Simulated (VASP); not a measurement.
A run of VASP 6.6.1:

The input INCAR:

```
SYSTEM = GaSb
PREC     = Accurate       ! precision mode
ENCUT    = 600            ! plane-wave cutoff, eV
EDIFF    = 1E-7           ! SCF threshold, eV
ISMEAR   = 0              ! smearing method
SIGMA    = 0.1            ! smearing width, eV
LREAL    = .False.        ! projectors in reciprocal space
LASPH    = .True.         ! aspherical terms in the spheres
NELM     = 100            ! most SCF steps
ALGO     = Fast           ! electronic algorithm
ISIF     = 3              ! what is computed and relaxed
LWAVE    = .False.        ! write WAVECAR
LCHARG   = .False.        ! write CHGCAR
GGA      = CA             ! functional
IBRION   = 2              ! ionic algorithm
NSW      = 90             ! ionic steps
EDIFFG   = -0.005         ! ionic threshold
```

The input KPOINTS:

```
Automatic mesh
0
Gamma
  12 12 6
  0 0 0
```

The input POSCAR:

```
GaSb
1.0
    4.3205190200      0.0000000000      0.0000000000
   -2.1602595100      3.7416792300      0.0000000000
    0.0000000000      0.0000000000      7.1329654700
Ga Sb
2 2
Direct
    0.6666666700      0.3333333300      0.5006830800
    0.3333333300      0.6666666700      0.0006830800
    0.6666666700      0.3333333300      0.8742169200
    0.3333333300      0.6666666700      0.3742169200
```

Potentials or basis: VASP PAW LDA potentials, release 64 (Ga_d, Sb).

The run is started by

```sh
$ cat potpaw_LDA.64/Ga_d/POTCAR potpaw_LDA.64/Sb/POTCAR > POTCAR
$ mpirun -np 1 vasp_std > vasp.out
```

Hardware: 1 thread of Intel(R) Xeon(R) Platinum 8259CL CPU @ 2.50GHz (Skylake/Cascade Lake), with other jobs on the host.

Problem. How long does it take, and how much memory?

Solution. Run time: 16 min on 1 thread of Intel(R) Xeon(R) Platinum 8259CL CPU @ 2.50GHz (Skylake/Cascade Lake), on a shared host, peak memory 0.38 GiB. Counts: scf iterations 57, k points 76, ion steps 7.
